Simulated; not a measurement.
## How the vibrations of Ga change with volume

Method: DFT PBEsol, scalar-relativistic, plane waves, PAW. Plane waves to 420 eV; Γ-centred k mesh 16×16×12; Fermi-Dirac smearing of 0.15 eV. No spin polarisation. Phonons by linear response, acoustic sum rule imposed.

The cell, relaxed at this level:
```xyz
2
Lattice="1.3726 -3.9743 -0.0160 1.3726 3.9743 -0.0160 -0.1552 0.0000 3.2955" Properties=species:S:1:pos:R:3 pbc="T T T"
Ga    1.3337   -2.9112    0.8079
Ga    1.2561    2.9112    2.4556
```

In a metal, frequencies depend on the k mesh and the smearing, soft modes most.

Cells at 0.98 and 1.02 times the equilibrium volume were relaxed in shape and atoms as far as symmetry leaves them free; γ = −d ln ν / d ln V, modes matched by rank.

Q: Give the optical frequencies at Γ (cm⁻¹) at the three volumes and the mode Grüneisen parameters.

A:
```csv
0.98 V,V,1.02 V,γ,degeneracy
49,47,45,2.30,1
127,122,117,2.01,1
200,192,185,1.96,1
```

Q: What pressures hold the two strained cells, and what bulk modulus follows?

A: 1.28 GPa at 0.98 V and -1.12 GPa at 1.02 V, so B = −dP/d ln V ≈ 60 GPa.

This form isn't the element's structure at ambient conditions.

Wall time of the runs, where recorded: PBEsol cell relaxation (2 atoms), 1.7 min; PBEsol fixed-volume relaxation (2 runs, 2 atoms), 2.7 to 3.1 min each; PBEsol phonon run (3 runs), 2.4 to 3.2 min each. They ran on one thread of Arm Neoverse V2 or Intel Xeon 6975P-C (Granite Rapids). Each time covers all that its run computed. The hosts were shared, and the program was a development build.
